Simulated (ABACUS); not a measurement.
AlCu:

```
CELL_PARAMETERS angstrom
4.05572 0.00000 0.00000
2.01030 5.98666 0.00000
2.02130 2.08932 5.61687
ATOMIC_POSITIONS crystal
Cu 0.10905 0.22745 0.55437
Cu 0.89095 0.77255 0.44563
Cu 0.26030 0.75849 0.72417
Cu 0.73970 0.24151 0.27583
Cu 0.00000 0.00000 0.00000
Al 0.37683 0.00623 0.23941
Al 0.62317 0.99377 0.76059
Al 0.15485 0.53952 0.15042
Al 0.84515 0.46048 0.84958
Al 0.50000 0.50000 0.50000
```

The cell comes from a database or a generator and needn't be the stable form of this composition.

A run of ABACUS 3.10.1 on this cell left the log below. Logs are shortened: lines on timing, memory, paths and dates and some standing lists are left out, and cuts for length are marked.

```text
ABACUS v3.10.1

               Atomic-orbital Based Ab-initio Computation at UStc

 ------------------------------------------------------------------------------------

 READING GENERAL INFORMATION
                           global_out_dir = OUT.AlCu/
                           global_in_card = INPUT
                               pseudo_dir = ./
                              orbital_dir =
                                    DSIZE = 4
                                    GSIZE = 1

 READING UNITCELL INFORMATION
                                    ntype = 2
                  lattice constant (Bohr) = 1.88973
              lattice constant (Angstrom) = 1

 READING ATOM TYPE 1
                               atom label = Cu
                      L=0, number of zeta = 1
                      L=1, number of zeta = 1
                      L=2, number of zeta = 1
             number of atom for this type = 5

 READING ATOM TYPE 2
                               atom label = Al
                      L=0, number of zeta = 1
                      L=1, number of zeta = 1
                      L=2, number of zeta = 1
             number of atom for this type = 5

                        TOTAL ATOM NUMBER = 10
DIRECT COORDINATES
    atom                   x                   y                   z     mag                  vx                  vy                  vz
taud_Cu1            0.1090464200        0.2274545600        0.5543746400  0.0000        0.0000000000        0.0000000000        0.0000000000
taud_Cu2            0.8909535800        0.7725454400        0.4456253600  0.0000        0.0000000000        0.0000000000        0.0000000000
taud_Cu3            0.2603027900        0.7584930400        0.7241683700  0.0000        0.0000000000        0.0000000000        0.0000000000
taud_Cu4            0.7396972100        0.2415069600        0.2758316300  0.0000        0.0000000000        0.0000000000        0.0000000000
[... 398 lines left out ...]
----------------------------------------------------------
     Energy           Rydberg                 eV
----------------------------------------------------------
 E_KohnSham     -1919.4531187890     -26115.4994594016
 E_KS(sigma->0) -1919.4525195360     -26115.4913061461
 E_Harris       -1919.4527541176     -26115.4944977928
 E_band         -159.9954336376      -2176.8495514522
 E_one_elec     -1582.7114594118     -21533.8941378958
 E_Hartree      837.4395535128       11393.9496583507
 E_xc           -244.1920920462      -3322.4038583686
 E_Ewald        -929.9879223379      -12653.1348149769
 E_entropy(-TS) -0.0011985060        -0.0163065110
 E_descf        0.0000000000         0.0000000000
 E_exx          0.0000000000         0.0000000000
 E_Fermi        0.9382009308         12.7648785280
----------------------------------------------------------

 charge density convergence is achieved
 final etot is -26115.499459 eV
 EFERMI = 12.764878528 eV

 STATE ENERGY(eV) AND OCCUPATIONS    NSPIN == 1
 1/22 kpoint (Cartesian) = 0.0000 0.0000 0.0000 (13733 pws)
       1       -101.165      0.0114286
       2       -101.165      0.0114286
       3       -101.081      0.0114286
       4       -101.081      0.0114286
       5       -101.010      0.0114286
       6       -58.5980      0.0114286
[... 398 lines left out ...]
      65        18.1502    3.82638e-49
      66        18.5510    1.26348e-52

[... levels at 16 further k points ...]

------------------------------------------------------------------------------------------
 TOTAL-FORCE (eV/Angstrom)
------------------------------------------------------------------------------------------
                       Cu1        -0.0003528165         0.0334139136        -0.0129465743
                       Cu2         0.0003528165        -0.0334139136         0.0129465743
                       Cu3        -0.0460159588         0.0152407734         0.0275754165
                       Cu4         0.0460159588        -0.0152407734        -0.0275754165
                       Cu5         0.0000000000         0.0000000000         0.0000000000
                       Al1        -0.0012906482        -0.0040889960        -0.0622653731
                       Al2         0.0012906482         0.0040889960         0.0622653731
                       Al3        -0.0133517473        -0.0139921039        -0.0601957723
                       Al4         0.0133517473         0.0139921039         0.0601957723
                       Al5         0.0000000000         0.0000000000         0.0000000000
------------------------------------------------------------------------------------------

----------------------------------------------------------------
 TOTAL-STRESS (KBAR)
----------------------------------------------------------------
        43.6420059291         1.4100677210        -1.7595121656
         1.4100677210        37.1438696257        -0.0580454694
        -1.7595121656        -0.0580454693        34.8746901349
----------------------------------------------------------------
 TOTAL-PRESSURE: 38.553522 KBAR

 --------------------------------------------
 !FINAL_ETOT_IS -26115.4994594015988696 eV
 --------------------------------------------
```

**Question.** Write the input and the command behind it.

**Answer.** Single point with PBE, no spin polarisation. The files as run (others can give the same):

INPUT
```
INPUT_PARAMETERS
suffix              AlCu
calculation         scf
basis_type          pw
pseudo_dir          ./
symmetry            1
dft_functional      pbe
ecutwfc             92
pseudo_rcut         7
nspin               1
nbands              66
ks_solver           dav
smearing_method     fd
smearing_sigma      0.00367493
scf_thr             1e-08
scf_nmax            100
mixing_type         broyden
mixing_beta         0.7
cal_force           1
cal_stress          1
kpar                4
```

STRU
```
ATOMIC_SPECIES
Cu 63.5460 Cu.upf
Al 26.9815 Al.upf

LATTICE_CONSTANT
1.8897261246

LATTICE_VECTORS
4.0557218394 0.0000000000 0.0000000000
2.0103045806 5.9866617049 0.0000000000
2.0213045388 2.0893196188 5.6168710130

ATOMIC_POSITIONS
Direct

Cu
0.0
5
0.1090464200 0.2274545600 0.5543746400 1 1 1
0.8909535800 0.7725454400 0.4456253600 1 1 1
0.2603027900 0.7584930400 0.7241683700 1 1 1
0.7396972100 0.2415069600 0.2758316300 1 1 1
0.0000000000 0.0000000000 0.0000000000 1 1 1

Al
0.0
5
0.3768320900 0.0062290800 0.2394082900 1 1 1
0.6231679100 0.9937709200 0.7605917100 1 1 1
0.1548502900 0.5395164400 0.1504225900 1 1 1
0.8451497100 0.4604835600 0.8495774100 1 1 1
0.5000000000 0.5000000000 0.5000000000 1 1 1
```

KPT
```
K_POINTS
0
Gamma
7 5 5 0 0 0
```

Potentials or basis: PseudoDojo NC SR 0.4.1 PBE standard, plane waves.
Command:
```bash
$ OMP_NUM_THREADS=1 mpirun -np 4 abacus > log
```

Caveat: there are fewer bands than atomic start orbitals, so a level may be missed at k points of high symmetry.

The PBE single point behind this (10 atoms in its input) took 7.2 min on 4 MPI ranks of Intel Xeon 6975P-C (Granite Rapids). The host was shared with other jobs.
